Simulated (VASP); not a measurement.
The system is GaAgS2.

```
Ag Ga S
1.0
    -2.87700    2.87700    5.14750
     2.87700   -2.87700    5.14750
     2.87700    2.87700   -5.14750
Ag Ga S
2 2 4
Direct
  0.75000 0.25000 0.50000
  0.00000 0.00000 0.00000
  0.25000 0.75000 0.50000
  0.50000 0.50000 0.00000
  0.17900 0.62500 0.05400
  0.87500 0.82100 0.44600
  0.57100 0.12500 0.94600
  0.37500 0.42900 0.55400
```

- Program: VASP 6.6.1
- Task: relaxation of cell and atoms
- Functional: PBEsol
- Dispersion: D3
- Potentials or basis: VASP PAW PBE potentials, release 64 (Ag, Ga_d, S)
- Cutoff: 600 eV
- k mesh: 5 × 5 × 5
- Occupations: fermi-dirac, width 0.05 eV
- Spin: no spin polarisation

At the start: pressure -1.8 GPa; volume 21.30 Å³/atom.

**Question.** How do energy, volume and symmetry change on relaxing?

**Answer.** Over 10 steps the energy falls by 45.5 meV/atom and the volume is 20.33 Å³/atom (-4.6 %); space group I-42d (No. 122, to 0.05 Å).

The path:
| step | energy change (eV) | largest force (eV/Å) | pressure (GPa) | volume (Å³) |
| --- | --- | --- | --- | --- |
| 1 | 0.0000 | 1.1028 | -1.80 | 170.43 |
| 2 | -0.2369 | 0.7624 | -0.17 | 164.59 |
| 3 | -0.3163 | 0.2379 | 2.60 | 158.00 |
| 4 | -0.3201 | 0.3449 | 2.06 | 159.18 |
| 5 | -0.3488 | 0.1733 | -0.84 | 164.16 |
| 6 | -0.3585 | 0.0063 | -0.01 | 162.44 |
| 7 | -0.3600 | 0.0040 | -0.01 | 162.48 |
| 8 | -0.3626 | 0.0003 | -0.01 | 162.56 |
| 9 | -0.3632 | 0.0107 | 0.00 | 162.70 |
| 10 | -0.3638 | 0.0062 | -0.02 | 162.65 |

Final structure:
```
Ag Ga S
1.0
    -2.79989    2.79989    5.18684
     2.79989   -2.79989    5.18684
     2.79989    2.79989   -5.18684
Ag Ga S
2 2 4
Direct
  0.75000 0.25000 0.50000
  0.00000 0.00000 0.00000
  0.25000 0.75000 0.50000
  0.50000 0.50000 0.00000
  0.15605 0.62500 0.03105
  0.87500 0.84395 0.46895
  0.59395 0.12500 0.96895
  0.37500 0.40605 0.53105
```

Caveat: the PAW data sets were made with another functional, which shifts forces and pressure a little.

Timing: the PBEsol+D3 cell relaxation behind this (8 atoms in its input) took 14 min on one MPI rank of Intel Xeon Platinum 8559C (Emerald Rapids). Command: `mpirun -np 1 vasp_std > vasp.out`. The host was shared with other jobs, which can slow a run.
